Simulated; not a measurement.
The system is NiI2.

```
CELL_PARAMETERS angstrom
1.94600 1.12352 6.54467
-1.94600 1.12352 6.54467
0.00000 -2.24705 6.54467
ATOMIC_POSITIONS crystal
I 0.75000 0.75000 0.75000
I 0.25000 0.25000 0.25000
Ni 0.00000 0.00000 0.00000
```

| Item | Value |
| --- | --- |
| Program | unnamed code |
| Task | relaxation of cell and atoms |
| Functional | BLYP |
| Dispersion | D4 |
| Potentials or basis | built-in PAW |
| Cutoff | 420 eV (not typed: the program's choice for these potentials) |
| k mesh | 8 × 8 × 8 |
| Occupations | fermi-dirac, width 0.05 eV |
| Spin | collinear spin, ferromagnetic start |
| Starting moments | [0.0, 0.0, 1.0] μB |

At the start: volume 28.62 Å³/atom.

Question: Where does the relaxation end?

Answer: It ends after 5 steps and the volume is 29.11 Å³/atom (+1.7 %); space group R-3m (No. 166, to 0.05 Å); moment 1.98 μB per cell.

The path:
```csv
step,energy change (eV),largest force (eV/Å),volume (Å³)
1,0.0000,0.5391,85.85
2,-0.0509,0.0042,87.81
3,-0.0515,0.0041,87.46
4,-0.0515,0.0008,87.32
5,-0.0518,0.0008,87.32
```

Final structure:
```
CELL_PARAMETERS angstrom
1.97598 1.14083 6.45619
-1.97598 1.14083 6.45619
0.00000 -2.28166 6.45619
ATOMIC_POSITIONS crystal
I 0.74625 0.74625 0.74625
I 0.25375 0.25375 0.25375
Ni 0.00000 0.00000 0.00000
```

Caveat: the plane-wave basis is chosen anew once the cell has moved, so the energies of steps on either side of that aren't comparable; the PAW data sets come from PBE, with cores solved anew for the run's functional, which leaves a small shift of forces and pressure.

Cost: the BLYP+D4 cell relaxation behind this (3 atoms in its input) took 2.3 min (wall time) on 2 threads of Intel Xeon at 2.5 GHz (Skylake/Cascade Lake), with a peak memory of 0.63 GiB. Command: `dft run input.yaml --threads 2 --pin off --max-ram 5632MiB --backend cpu --events-out ev --progress --plain --runs-dir out`. The host was shared, so the time is rough. The program was a development build.
